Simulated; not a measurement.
Cu2Se

```
Cu Se
1.0
     0.00000    2.89227    2.89227
     2.89227    0.00000    2.89227
     2.89227    2.89227    0.00000
Cu Se
2 1
Direct
  0.50000 0.50000 0.50000
  0.75000 0.75000 0.75000
  0.00000 0.00000 0.00000
```

Atom numbers follow the list: Cu1, Cu2, Se3.

Structure from Materials Project entry mp-22297 (possibly hypothetical), not relaxed further.

All numbers are computed: DFT, PBEsol, all-electron LAPW, scalar-relativistic; DFT, PBEsol, PAW with the program's default frozen-core files, scalar-relativistic.

For LAPW: a Γ-centred 10×10×10 k mesh, Fermi–Dirac smearing of 0.03 eV, basis error target 0.5 meV/atom, no spin polarisation. PAW takes a cutoff of 420 eV at this cell (files made with PBE, cores remade for this functional). The runs share mesh, smearing and spin set-up. Values come from LAPW unless marked.

```yaml
Pressure_at_this_cell: -4.55 GPa
Band_gap: none at this level of theory (metallic, semimetallic, or a small gap that the functional closes)
Density_of_states_at_the_Fermi_level_0.2_eV_bin: 0.09 states/eV per cell
Löwdin_charges_with_0.29_e_of_the_cell_spilling_out_of_the_atomic_basis_so_their_sizes_and_signs_hang_on_that_basis: Cu1 0.41, Cu2 0.50, Se3 -0.62 e
Bader_charges_from_the_PAW_run: Cu1 +0.28, Cu2 +0.20, Se3 -0.49 e
Volume_per_atom: 108.8 bohr³
```

Timing: of two timed runs behind this (inputs of 3 atoms), the shorter took 46 s of wall time and the longer 71 s, on one thread (processor not recorded). Launch command: `dft run input.yaml --threads 1 --pin off --max-ram 3072MiB --backend cpu --events-out ev --progress --plain --runs-dir out`. The program was a development build.
